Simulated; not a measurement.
LuCuS2 (P3m1) from a database of computed structures was relaxed with 4 functionals, cell and atoms free, the symmetry of the start kept (meshes: PBE 12×12×4, r2SCAN 12×12×4, PBEsol 12×12×4, LDA 12×12×4). Calculated for a static, non-magnetic cell.

The PBEsol result:
```
Lu Cu S
1.0
     3.79906    0.00000    0.00000
    -1.89953    3.29008    0.00000
     0.00000    0.00000    5.98933
Lu Cu S
1 1 2
Direct
  0.33333 0.66667 0.00529
  0.66667 0.33333 0.39247
  0.66667 0.33333 0.77082
  0.00000 0.00000 0.27442
```

It is trigonal, P3m1 (No. 156); conventional cell a = 3.799 Å, c = 5.989 Å, 18.72 Å³ an atom. Around Lu lie 6 S at 2.60–2.72 Å; around Cu lie 4 S at 2.27–2.30 Å; around S lie 1 Cu at 2.27 Å and 3 Lu at 2.60 Å; around S lie 3 Cu at 2.30 Å and 3 Lu at 2.72 Å.

(1) Order the functionals by the relaxed volume, smallest first.
A. PBEsol
B. PBE
C. LDA
D. r2SCAN

(2) What lattice does LDA give?

(3) What lattice does PBE give?

(4) Held at the r2SCAN cell, what mean stress do LDA and PBE find, and does its sign point to their own minimum?

## Answers

(1) C (18.10 Å³/atom), A (18.72 Å³/atom), D (19.37 Å³/atom), B (19.72 Å³/atom).

(2) a = 3.757 Å, c = 5.922 Å; the volume differs by -3.3 % from PBEsol's. Around Lu lie 6 S at 2.58–2.69 Å; around Cu lie 4 S at 2.24–2.27 Å; around S lie 1 Cu at 2.24 Å and 3 Lu at 2.58 Å (further sites aren't listed).

(3) a = 3.864 Å, c = 6.099 Å; the volume differs by +5.3 % from PBEsol's. Around Lu lie 6 S at 2.63–2.76 Å; around Cu lie 4 S at 2.30–2.36 Å; around S lie 1 Cu at 2.30 Å and 3 Lu at 2.63 Å (further sites aren't listed).

(4) Yes. LDA -5.62 GPa, and its relaxed volume is -6.6 % from r2SCAN's; PBE +1.53 GPa, and its relaxed volume is +1.8 % from r2SCAN's. Compression counts positive, so a positive stress asks for a larger cell.

Wall time of the runs with 4 atoms in the input: LDA single point, 7.9 s; PBE band structure, 10 s; PBE relaxation, 41 s; PBEsol relaxation, 48 s; LDA relaxation, 64 s; r2SCAN relaxation, 86 s. They ran on 2 threads of Intel Xeon Platinum 8488C (Sapphire Rapids). Launch command: `dft run input.yaml --threads 2 --pin off --max-ram 2211MiB --backend cpu --events-out ev --progress --plain --runs-dir out`. Each time covers all that its run computed. The hosts were shared, and the program was a development build.
